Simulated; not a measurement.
Polymorphs of Be₃P₂

All numbers below come from an electronic-structure code, DFT PBE, scalar-relativistic, plane waves, PAW. Settings: cutoff 420 eV, Γ-centred meshes no coarser than 0.19 Å⁻¹ for metals and 0.3 Å⁻¹ for insulators (2π included), Gaussian smearing.

These are static lattice energies at zero pressure. Larger cells and other orderings weren't all tried, so the list isn't exhaustive. For metals, differences of a few meV/atom aren't resolved. No run is spin-polarised.

```tsv
#	started from	space group	atoms	V (Å³/atom)	ΔE (meV/atom)	gap on mesh (eV)
1	database cell	Ia-3 (No. 206)	40	13.2	0	0.89
2	sites of a reported Ga3Ni2 cell, changed	P-3m1 (No. 164)	5	12.1	122	0.00
3	database cell	Pn-3m (No. 224)	10	13.1	157	0.22
4	corundum type	R-3c (No. 167)	10	12.4	163	0.00
5	sites of a reported Th3Ga2 cell, changed	P4/mbm (No. 127)	10	11.7	552	0.00
```

The lowest structure: Space group Ia-3 (No. 206), cubic, a = 10.193 Å. Around Be lie 4 P at 2.18–2.23 Å and 4 Be at 2.58–2.61 Å; P on Wyckoff site d (12 atoms of the primitive cell) has 6 Be at 2.18–2.23 Å; around P on Wyckoff site a (4 atoms of the primitive cell) lie 6 Be at 2.20 Å. Its energy against the elements is -0.251 eV/atom. Formation energies are uncorrected and refer to the lowest elemental structures computed at the same level.

Space group Ia-3 (No. 206). a = 10.193 Å, b = 10.193 Å, c = 10.193 Å, α = 90.00°, β = 90.00°, γ = 90.00°
```
atom  site  symmetry       x       y       z
  Be   48e         1  0.3759  0.6201  0.3712
   P   24d       2..  0.0000  0.2500  0.2556
   P    8a      .-3.  0.0000  0.5000  0.0000
```

The second: Space group P-3m1 (No. 164), trigonal, a = 3.492 Å, c = 5.733 Å. Be on Wyckoff site a (1 atom of the primitive cell) has 6 P at 2.43 Å; Be on Wyckoff site d (2 atoms of the primitive cell) has 4 P at 2.18–2.19 Å and 3 Be at 2.42 Å; around P lie 4 Be at 2.18–2.19 Å and 3 Be at 2.43 Å.

Which structure would take over first under pressure, if all were incompressible?

Number 2, P-3m1 (No. 164), has the least ΔE/ΔV: 122 meV/atom over 13.24 − 12.11 Å³/atom, about 17 GPa. This crude estimate ignores compression.

Run times: 9 of the runs behind this (inputs of 2 to 40 atoms) took 4 s to 2.8 min of wall time each (median 48 s), on one thread of various Arm Neoverse and Intel Xeon processors (where recorded). Launch command of the longest: `dft run input.yaml --threads 1 --pin off --max-ram 2560MiB --backend cpu --events-out ev --progress --plain --runs-dir out`. Some hosts were shared, and the program was a development build.
